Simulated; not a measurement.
**NaBC₄O₈: O-17 NMR of the central transition**

Cell: a Materials Project structure (computed, not necessarily an observed phase), atoms as given.

Space group Cmcm (No. 63); a = 8.3674, b = 10.4436, c = 8.0395 Å.

```
site  Wyckoff  site symmetry       x       y       z
  Na       4c            m2m  0.5000  0.4288  0.7500
   B       4c            m2m  0.5000  0.0697  0.2500
  C5       8f            m..  0.5000  0.2767  0.3455
  C8       8g            ..m  0.4081  0.8625  0.2500
 O13       8f            m..  0.5000  0.3723  0.0670
 O14       8g            ..m  0.3582  0.0166  0.7500
 O15       8f            m..  0.5000  0.8444  0.8969
 O20       8g            ..m  0.6748  0.7664  0.2500
```

One atom of each set is listed; the run and its k-mesh use a cell of 28 atoms with edges of 6.69, 6.69, 8.04 Å.

All values are calculated (DFT, r2SCAN, plane waves and PAW, scalar-relativistic, 500 eV cutoff, Γ-centred 5×5×4 k-points, Fermi–Dirac smearing 0.05 eV), not measured.

O-17 has I = 5/2 and Q = -25.58 mb (Pyykkö 2018); at 21.1 T its Larmor frequency is ν₀ = 121.8 MHz. Only the quadrupole interaction is simulated: positions count from each site's isotropic chemical shift, and J coupling is left out, as are shift anisotropy and dipolar coupling, which fast spinning averages.

**Question.** Simulate the second-order pattern (fast magic-angle spinning, Gaussian broadening 0.2 kHz) of site O20 (1 C at 1.22 Å; also 1 Na at 2.51 Å).

**Answer.** The calculation gives C_Q = 8.88 MHz and η = 0.07, so ν_Q = 1.33 MHz and the centre of gravity lies at -31.9 ppm (-3.89 kHz).

(offset (kHz), height): (-10.147, 0), (-9.903, 0), (-9.659, 4), (-9.416, 5), (-9.172, 5), (-8.928, 5), (-8.684, 5), (-8.441, 5), (-8.197, 5), (-7.953, 6), (-7.709, 6), (-7.466, 6), (-7.222, 6), (-6.978, 6), (-6.734, 6), (-6.491, 7), (-6.247, 34), (-6.003, 76), (-5.759, 71), (-5.516, 51), (-5.272, 44), (-5.028, 40), (-4.784, 38), (-4.541, 37), (-4.297, 36), (-4.053, 36), (-3.809, 36), (-3.565, 37), (-3.322, 37), (-3.078, 39), (-2.834, 41), (-2.590, 43), (-2.347, 48), (-2.103, 55), (-1.859, 70), (-1.615, 100), (-1.372, 76), (-1.128, 20), (-0.884, 0), (-0.640, 0)

At this cell the principal stresses reach 8 GPa in size with r2SCAN, which can matter for small gradients. The largest force is 1.2 eV/Å, so the atoms aren't at the calculated equilibrium and relaxing them would move these values.

A run of the calculation behind this (28 atoms in its input) took 3.6 min of wall time on one thread of Arm Neoverse V1. Command: `dft run input.yaml --threads 1 --pin off --max-ram 2560MiB --backend cpu --events-out ev --progress --plain --runs-dir out`. The host was shared with other jobs. The program was a development build.
